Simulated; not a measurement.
# How far is PAW off for CuI?

```
Cu I
1.0
     0.02274    3.03150    3.03150
     3.03150    0.02274    3.03150
     3.05424    3.05424    0.00000
Cu I
1 1
Cartesian
  4.5814 4.5814 4.5473
  0.0000 0.0000 0.0000
```

Atom numbers follow the list: Cu1, I2.

The cell is COD entry 9004456, as deposited and not checked against the literature; nothing was relaxed. It differs from other determinations. The listed cell was then made from it by scaling, straining or moving an atom.

No spin–orbit coupling, which matters for the heavy atoms here.

Levels of theory: DFT, PBE, PAW with the program's default frozen-core files, scalar-relativistic; DFT, PBE, all-electron PAW with datasets made for the crystal, scalar-relativistic; DFT, PBE, all-electron LAPW, scalar-relativistic.

For PAW: a Γ-centred 9×9×9 k mesh, Fermi–Dirac smearing of 0.03 eV, cutoff 420 eV, no spin polarisation. The crystal-made all-electron datasets (AE datasets) take a cutoff of 220 eV at this cell. LAPW targets a basis error of 1 meV/atom. The runs share mesh, smearing and spin set-up. Plane-wave (PAW) pressures include the program's estimate of the Pulay term.

Stress and pressure are positive in compression.

The change that made this cell: xy engineering shear strain of +1.5 %.

```tsv
quantity	PAW	AE datasets	LAPW
pressure (GPa)	0.33	0.34	0.34
stress xy (GPa)	-0.51	-0.51	-0.51
force on Cu1, z (eV/Å)	0.049	0.049	0.049
force on I2, z (eV/Å)	-0.049	-0.049	-0.049
band gap (eV)	1.103	1.103	1.102
```

PAW's pressure differs from the LAPW value by about 0.01 GPa or less. Datasets made for the crystal and LAPW share parts of one code, so their agreement isn't an independent check.

Timing: 3 timed runs behind this (inputs of 2 atoms) needed 21 to 76 s of wall time each, on one thread of Arm Neoverse V1. Launch command: `dft run input.yaml --threads 1 --pin off --max-ram 2048MiB --backend cpu --events-out ev --progress --plain --runs-dir out`. The hosts were shared, so the times are rough. The program was a development build.
